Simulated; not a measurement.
**O interstitial in BN**

These are results of an electronic-structure code, DFT PBE+D3(BJ), scalar-relativistic, plane waves, PAW, not measurements. Settings: 420 eV cutoff, 2×2×2 k-mesh, shifted by half a step, Gaussian smearing of 0.01 eV, collinear spin in charge -1 alone.

Host crystal, relaxed:

```
B N
1.0
     1.25306    0.72345    3.29488
    -1.25306    0.72345    3.29488
     0.00000   -1.44691    3.29488
B N
1 1
Direct
  0.99970 0.99970 0.99970
  0.33274 0.33274 0.33274
```

Supercell of 32 atoms, rows in host cell vectors: -1 3 -1; -1 -1 3; 3 -1 -1. Atoms relax at the host's cell from a start displaced at random by 0.06 Å near the defect, so other minima may exist. The cell is small, so energies carry finite-size errors of tenths of an eV. The host's Kohn–Sham gap is 4.16 eV. Atoms are taken from and returned to the elements' standard states. Charged cells are corrected for image charges with the computed static dielectric tensor (mean 5.4) and aligned with the host's potential at far atoms (alignment terms reach 1.10 eV; the program doubts the alignment in some charges, where it is up to 1.10 eV). No band-filling term is added, and the Fermi level counts from the host's valence band top.

Defect: O interstitial at (0.438, 0.500, 0.625) of the host cell.

Task: What is the formation energy of the neutral defect?

Result: 1.68 eV.

Task: Does the neutral defect carry a moment, and how do its surroundings relax?

Result: The neutral run had no spin polarisation, so a moment wasn't tested. The nearest neighbours before are 1 N at 1.88 Å, 1 N at 1.89 Å, 1 B at 1.92 Å, 1 B at 2.02 Å, 1 N at 2.08 Å, 1 N at 2.18 Å, 1 B at 2.21 Å, 1 B at 2.22 Å; after relaxation the atoms near the site are 1 B at 1.47 Å, 1 N at 1.53 Å; the largest move is 0.68 Å.

Task: Charges 0, -1, -2 were computed. Which is stable where in the gap?

Result: Among the charges computed the stable one is 0 at the valence band top, changing to -1 at 2.03 eV, changing to -2 at 2.40 eV. Other sites of the defect weren't tried. Levels between neighbouring charges: (0/-1) 2.03 eV, (-1/-2) 2.40 eV.

Wall time of the runs, where recorded: PBE+D3(BJ) single point (32 atoms), 1.3 s on 4 threads of Intel Xeon Platinum 8259CL (Skylake/Cascade Lake); PBE+D3(BJ) relaxation (3 runs, 33 atoms), 57 to 82 s each on 4 threads of Intel Xeon Platinum 8488C (Sapphire Rapids). Launch command: `dft run input.yaml --threads 4 --pin off --max-ram 10240MiB --backend cpu --events-out ev --progress --plain --runs-dir out`. This isn't a like-for-like benchmark. The machines were shared with other jobs. The program was a development build.
